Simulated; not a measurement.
LuSb:

```
Lu Sb
1.0
     0.00000    3.03933    3.03933
     3.03933    0.00000    3.03933
     3.03933    3.03933    0.00000
Lu Sb
1 1
Cartesian
  0.0000 0.0000 0.0000
  3.0393 3.0393 3.0393
```

The cell is a database's computed one.

Program: an electronic-structure code. Alike in all runs: cell as given; cutoff (eV) 221; basis error allowed 0.001 eV/atom.

Task: Order these runs on this cell by their pressure, lowest first.
A. level LDA; potentials or basis all-electron LAPW, relativistic spinors; spin SOC, no magnetisation; k mesh 6 × 6 × 6; smearing fermi-dirac 0.05 eV
B. level PBEsol; potentials or basis all-electron LAPW, relativistic spinors; spin SOC, no magnetisation; k mesh 6 × 6 × 6; smearing fermi-dirac 0.05 eV
C. level PBE; potentials or basis all-electron LAPW, scalar-relativistic; spin off; k mesh 8 × 8 × 8; smearing gaussian 0.029 eV

Result: A (-5.0 GPa), B (-2.8 GPa), C (0.5 GPa).

Caveats: the k mesh is thin for a metal, which can move the energy by tens of meV per atom (some runs).

Time and hardware: 3 timed runs behind this (inputs of 2 atoms) needed 19 s to 3 min of wall time each, on one thread of Arm Neoverse N1 or Arm Neoverse V2. The hosts were shared, and the program was a development build.
